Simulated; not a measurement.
All numbers below come from an electronic-structure code, DFT PBEsol, scalar-relativistic, plane waves, PAW. Cutoff 420 eV, Γ-centred k meshes of 288 to 3584 points, fixed occupations in insulators, in metals Fermi–Dirac smearing of 0.15 eV (Gaussian, 0.2 eV, where magnetic), no spin polarisation. Some cells are trial structures made by swapping elements. Values of metals depend on mesh and smearing. Spin–orbit coupling is left out. Each crystal stands at its own equilibrium volume, in the symmetry named; WS3 has imaginary modes at Γ and would distort.

Question: Order these crystals by the highest optical frequency at Γ (without the LO field), lowest first.
A. AlNi (P4/mmm, 2 atoms in the cell, 11.7 Å³/atom, Al next to 8 Ni)
B. WS3 (P4/nmm, 8 atoms in the cell, 25.0 Å³/atom, W next to 6 S)
C. AlNi2 (P-3m1, 6 atoms in the cell, 11.2 Å³/atom, Al next to 8 Ni)
D. Ge (Fd-3m, 2 atoms in the cell, 22.9 Å³/atom, Ge next to 4 Ge)
E. SnSb (R-3m, 2 atoms in the cell, 28.3 Å³/atom, Sn next to 6 Sb)

Answer: E (84 cm⁻¹), D (282 cm⁻¹), A (302 cm⁻¹), C (353 cm⁻¹), B (499 cm⁻¹).

Run times: 5 timed runs behind this (PBEsol phonon) needed 21 s to 5.8 min of wall time each (median 3.5 min), on 1 to 4 threads of various Arm Neoverse and Intel Xeon processors. The hosts were shared, and the program was a development build.
